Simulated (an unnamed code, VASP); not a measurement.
SnO: VASP beside the unnamed code

```
Sn O
1.0
     3.34567    0.00000    0.00000
     0.00000    5.71186    0.00000
     0.00000    0.00000    3.92136
Sn O
2 2
Direct
  0.00000 0.23474 0.52694
  0.50000 0.76526 0.02694
  0.00000 0.88336 0.72306
  0.50000 0.11664 0.22306
```

The cell comes from a database or a generator and needn't be the stable form of this composition.

Alike in both runs: functional PBE; dispersion D3(BJ); k mesh 8 × 6 × 6; occupations gaussian, width 0.02 eV; no spin polarisation.

The unnamed code relaxed the structure, and its values are those at the end. VASP's run is a single point on that final structure, the one shown.

|  | VASP | unnamed code |
| --- | --- | --- |
| version | VASP 6.6.1 | unnamed code |
| potentials or method | VASP PAW PBE potentials, release 64 (Sn_d, O) | scalar-relativistic, plane waves, PAW |
| plane-wave cutoff (eV) | 520 | 420 |
| valence electrons in the cell | 40 | 40 |

VASP gave:

```
gap on the k mesh at the Fermi level (eV) : 1.30
least direct gap on the mesh (eV)         : 1.90
pressure (GPa)                            : 0.1
rms of the force components (eV/Å)        : 0.036
```

Q: Which values does the unnamed code return?

A: gap on the k mesh at the Fermi level (eV): 1.31; least direct gap on the mesh (eV): 1.91; pressure (GPa): 0.0; rms of the force components (eV/Å): 0.002.

Caveats: spin-orbit coupling is left out, which moves the levels of the heavy elements. A k mesh can miss the band edges.
